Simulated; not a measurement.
Input for the program (plane-wave DFT, PAW):

```yaml
crystal:
  lattice:
    - [2.8378868088, 0.0, 0.0]
    - [-1.4189434044, 2.4576820695, 0.0]
    - [0.0, 0.0, 4.6419060979]
  atoms:
    - { symbol: Ni, position: [0.0, 0.0, 0.5] }
    - { symbol: O, position: [0.6666666667, 0.3333333333, 0.7078035759] }
    - { symbol: O, position: [0.3333333333, 0.6666666667, 0.2921964241] }
basis:
  ecutwfc: 420
kpoints:
  mp_grid: { grid: [12, 12, 6] }
hamiltonian:
  xc: pbe
  dispersion: d3bj
  hubbard: { sites: [{ species: Ni, l: d, u_eff: 6.2 }] }
scf:
  occupations: { method: gaussian, width: 0.02 }
output:
  forces: true
  stress: true
  eigenvalues: true
relax:
  adjacent_minimum: "off"
  f_tol: 0.01
  max_steps: 30
  cell: { stress_tol: 0.1, fix: [volume] }
```

Run as
```bash
dft run input.yaml --threads 1 --pin off --max-ram 2560MiB --backend cpu --events-out ev --progress --plain --runs-dir out
```

Theory: DFT PBE+U+D3(BJ), scalar-relativistic, plane waves, PAW.

Part of what the program printed, abridged (final results; tables in files aren't shown):

```
SCF 7 converged in 6 iterations: F = -6968.968305 eV  dr2 = 3.77e-11
SCF converged after 6 iterations
Free energy (F): -6968.968305 eV
Harris-Foulkes:  -6968.968305 eV  (|F-HF|=3.00e-11)
Internal energy: -6968.968305 eV  (E = F + TS)
E sigma→0 (E₀):  -6968.968305 eV
Fermi energy:    6.936071 eV
--- Per-component energies (eV) ---
  E_band       = -531.745189
  E_kinetic    = 623.235969
  E_local      = -6210.277286  (includes V_loc(G=0)·N_el)
  E_nonlocal   = 723.916315
  E_hartree    = 2611.910700
  E_xc         = -230.651259
  E_vxc        = -295.368728  (∫ρ·V_xc dr)
  E_hubbard    = 3.165158  (on-site DFT+U / exact-exchange correction)
  E_vhub       = -19.076209  (the Hubbard potential's part of the band-sum identity)
  E_paw        = -1935.527213  (= ΣΔE_a)
  E_vpaw       = -578.000842  (= ΣTr[D̂ρ^β])
  E_aug_tail   = 0.004752  (compensation charges beyond the density's cutoff)
  E_ewald      = -2554.298743
  E_disp       = -0.446699  (pairwise vdW)
  E_smearing   =  0.000000  (= −TS)
--- Forces (eV/Å), atoms counted from 1 ---
  atom   1  Ni     0.00000000     0.00000000     0.00000000
  atom   2  O      0.00000000     0.00000000    -0.00161570
  atom   3  O      0.00000000     0.00000000     0.00161570
--- Stress (GPa, compression-positive) ---
       -1.243748       0.000000       0.000000
        0.000000      -1.243748       0.000000
        0.000000       0.000000      -1.224204
  P = ⅓ Tr σ = -1.2372 GPa (-12.372 kbar)
--- Band table (eV; the first three rows and the last of 100) ---
  k-point 0: bands = ["-97.0893", "-57.5341", "-57.5341", "-57.2451", "-12.7031", "-10.3712", "-0.1688", "0.6979", "0.6979", "2.5972", "2.5972", "4.9082", "5.7227", "5.7227", "5.9921", "8.8796", "8.8796", "14.3217", "17.8611"]
  k-point 1: bands = ["-97.0893", "-57.5341", "-57.5341", "-57.2452", "-12.6824", "-10.4088", "-0.0793", "0.6994", "0.6994", "2.5967", "2.5967", "4.9009", "5.7151", "5.7151", "5.8358", "8.8878", "8.8878", "14.6397", "17.7420"]
  k-point 2: bands = ["-97.0893", "-57.5341", "-57.5341", "-57.2452", "-12.6392", "-10.4851", "0.1101", "0.7023", "0.7023", "2.5958", "2.5958", "4.8778", "5.5336", "5.7007", "5.7007", "8.9042", "8.9042", "15.4511", "17.2942"]
  k-point 99: bands = ["-97.0842", "-57.5676", "-57.5676", "-57.2374", "-10.7211", "-10.7211", "0.1747", "0.1747", "1.6756", "2.4742", "3.0124", "3.0124", "3.8861", "4.6369", "4.6369", "8.3274", "8.3274", "20.4349", "21.3738"]
Occupation matrices written to <dir>
--- Relaxed structure (5 steps of the walk, 5 accepted, 2 SCFs on fresh bases) ---
  F+E_penalty+E_count = -6968.96830506 eV   max|allowed force component| = 1.616e-3 eV/Å   (the final SCF, on the basis selected at the relaxed cell)
  cell:  # Å, volume = 32.3755 Å³
    - [2.81303379, 0.0, 0.0]
    - [-1.40651689, 2.43615872, 0.0]
    - [0.0, 0.0, 4.72429045]
  atoms:
    - { symbol: Ni, position: [0.0, 0.0, 0.50000000] }
    - { symbol: O, position: [0.66666666, 0.33333333, 0.70224041] }
    - { symbol: O, position: [0.33333333, 0.66666666, 0.29775958] }
```

The relaxation met its thresholds.

The run took 42 s on 1 thread of Intel(R) Xeon(R) Platinum 8259CL CPU @ 2.50GHz (Skylake/Cascade Lake), with other jobs on the host, peak memory 0.44 GiB.